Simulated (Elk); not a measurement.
TiAu: band structure with LDA

TiAu:

```
CELL_PARAMETERS angstrom
2.98648 0.00000 0.00000
-1.49324 2.58636 0.00000
0.00000 0.00000 4.55402
ATOMIC_POSITIONS crystal
Au 0.33333 0.66667 0.50000
Ti 0.00000 0.00000 0.00000
```

Measurements of this composition are mostly on another form, of space group No. 51.

```json
{
  "Program": "Elk 11.2.3 (patched build)",
  "Task": "band structure",
  "Functional": "LDA",
  "Potentials or basis": "APW+lo",
  "rgkmax": "8",
  "k mesh": "10 × 10 × 6",
  "Occupations": "fermi-dirac, width 0.05 eV",
  "Spin": "no spin polarisation",
  "Band path": "G-M-K-G-A-L-H-A",
  "tasks": "[0, 21]",
  "Muffin-tin radii": "Au 2.65, Ti 2.27 bohr",
  "gmaxvr": "14",
  "lmaxapw": "10",
  "lmaxo": "10",
  "nrmtscf": "1.5",
  "nempty": "8",
  "epspot": "1e-06",
  "epsengy": "1e-05",
  "maxscl": "120",
  "tforce": "yes"
}
```

```yaml
Band_gap_along_the_path: none (metal or under the smearing width)
Density_of_states_at_the_Fermi_level: 3.35 states/eV per cell
```

Levels at the corners of the path, in eV from the Fermi level:
```csv
point,band 20,band 21,band 22,band 23,band 24,band 25
Γ,-3.73,-0.95,0.13,0.80,0.80,2.17
M,-2.20,-0.68,-0.44,0.62,2.20,3.10
K,-0.24,-0.18,-0.06,1.09,1.59,2.97
Γ,-3.73,-0.95,0.13,0.80,0.80,2.17
A,-3.77,-3.77,-0.16,1.06,1.06,2.15
L,-1.49,-1.20,0.50,0.83,1.33,2.60
H,-0.62,-0.58,-0.27,0.35,2.07,4.14
A,-3.77,-3.77,-0.16,1.06,1.06,2.15
```

It took 72 s on 2 threads of Arm Neoverse V2, with other jobs on the host, peak memory 0.16 GiB.

Caveat: spin-orbit coupling is left out, which moves the levels of the heavy elements; some core charge leaks from the spheres.
